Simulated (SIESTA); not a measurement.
Runs of SIESTA 5.4.2 on MnAu. Symmetry: Pm-3m, No. 221, cubic system. The conventional cell has a = 3.208 Å, b = 3.208 Å, c = 3.208 Å, α = 90.00°, β = 90.00°, γ = 90.00°. Au (site symmetry m-3m) is surrounded by 8 Mn at 2.78 Å. Mn (site symmetry m-3m) is surrounded by 8 Au at 2.78 Å. The cell comes from a database or a generator and needn't be the stable form of this composition.

```csv
fixed moment (μB),pressure (GPa),moment (μB)
1.0,(a),1.00
2.0,-11.1,2.00
4.0,1.1,4.00
3.0,-5.4,3.00
5.0,(b),5.00
```

Alike in all rows: task single point; level PBE; potentials or basis PseudoDojo 0.4 standard (PBE files), DZP (energy shift 0.003 Ry; two zetas on semicore shells); spin collinear, ferromagnetic start; cell as given; k mesh 8 × 8 × 8; smearing fermi-dirac 0.05 eV; grid cutoff 800 Ry; energy shift 0.003 Ry.

Fill in the values left out.

(a) -15.3; (b) 8.4.

Caveats: short orbitals over semicore shells can move pressures by several GPa; the basis of atomic orbitals isn't converged, which shifts pressures, moduli and gaps; the total moment is fixed, so each spin has its own Fermi level; the moment is held away from its start (some runs).

Timing: 5 timed runs behind this (PBE single point; inputs of 2 atoms) took 2.1 to 3.5 min of wall time each (median 2.3 min), on one thread of Intel Xeon Platinum 8259CL (Skylake/Cascade Lake). Launch command of the longest: `siesta MnAu.fdf > MnAu.out 2>&1`. The hosts were shared with other jobs, which can slow a run.
